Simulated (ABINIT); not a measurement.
**HfS2 in ABINIT: the effect of functional**

HfS2:

```
Hf S
1.0
     3.63966    0.00000    0.00000
    -1.81983    3.15204    0.00000
     0.00000    0.00000    6.05556
Hf S
1 2
Direct
  0.00000 0.00000 0.00000
  0.33333 0.66667 0.23605
  0.66667 0.33333 0.76395
```

The cell is a database's computed one.

Alike in all runs:

| Item | Value |
| --- | --- |
| Program | ABINIT 10.8.3 (patched build) |
| Task | single point |
| Potentials or basis | JTH PAW PBE v2.0 |
| Cutoff | 653 eV |
| k mesh | 8 × 8 × 5 |
| Occupations | fermi-dirac, width 0.05 eV |
| Spin | no spin polarisation |

Problem. One run gave: gap on the mesh 1.21 eV; pressure 1.3 GPa; largest force 0.14 eV/Å. Which functional did it use?
A. PBEsol
B. BLYP
C. RPBE
D. PW91
E. AM05

Solution. D.

```tsv
functional	gap on the mesh (eV)	pressure (GPa)	largest force (eV/Å)
LDA	1.06	-4.1	0.23
PBEsol	1.13	-1.7	0.05
RPBE	1.29	3.7	0.27
BLYP	1.25	5.3	0.38
AM05	1.15	-1.5	0.13
revPBE	1.27	3.2	0.23
PW91	1.21	1.3	0.14
WC	1.14	-1.5	0.04
```

Caveats: the PAW data sets were made with another functional, which shifts forces and pressure a little; spin-orbit coupling is left out, which moves the levels of the heavy elements; an odd mesh through Γ misses points on the zone boundary, where band edges often lie; this functional lacks dispersion, which binds the layers, so the pressure and a relaxed spacing across them are unreliable (some runs).

Runs at the PBE level aren't shown here.

Timing: 8 timed runs behind this (inputs of 3 atoms) took 55 to 64 s of wall time each (median 58 s), on one thread of Arm Neoverse V2. For example: LDA single point, 55 s; BLYP single point, 56 s; RPBE single point, 57 s; WC single point, 58 s; AM05 single point, 64 s; PBEsol single point, 64 s. Launch command: `abinit run.abi > log 2>&1`. Each time covers all that its run computed. The hosts were shared with other jobs.
